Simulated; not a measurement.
Input and command of a plane-wave DFT calculation:

```yaml
crystal:
  lattice:
    - [0.0, 3.4908535271, 3.4908535271]
    - [3.4908535271, 0.0, 3.4908535271]
    - [3.4908535271, 3.4908535271, 0.0]
  atoms:
    - { symbol: Mg, position: [0.0, 0.0, 0.0] }
    - { symbol: Mg, position: [0.25, 0.25, 0.25] }
    - { symbol: Cu, position: [0.625, 0.625, 0.625] }
    - { symbol: Cu, position: [0.125, 0.625, 0.625] }
    - { symbol: Cu, position: [0.625, 0.625, 0.125] }
    - { symbol: Cu, position: [0.625, 0.125, 0.625] }
basis:
  ecutwfc: 500
kpoints:
  mp_grid: { grid: [10, 10, 10] }
hamiltonian:
  xc: r2scan
scf:
  occupations: { method: gaussian, width: 0.1 }
output:
  forces: true
  stress: true
  eigenvalues: true
relax:
  adjacent_minimum: "off"
  f_tol: 0.008
  max_steps: 50
  cell: { stress_tol: 0.08, p_target: -1.0 }
```

```bash
dft run input.yaml --threads 1 --pin off --max-ram 2560MiB --backend cpu --events-out ev --progress --plain --runs-dir out
```

Processor: Arm Neoverse V1, 1 thread, on a host shared with other jobs.

Question: Estimate time, memory and problem size.

Answer: About 66 s on 1 thread of Arm Neoverse V1 (shared host), peak memory 0.76 GiB. It solves 58 bands at 47 k points (the mesh reduced by symmetry) with about 2109 plane waves (on the last cell), in 14 SCF iterations over 2 ionic steps.
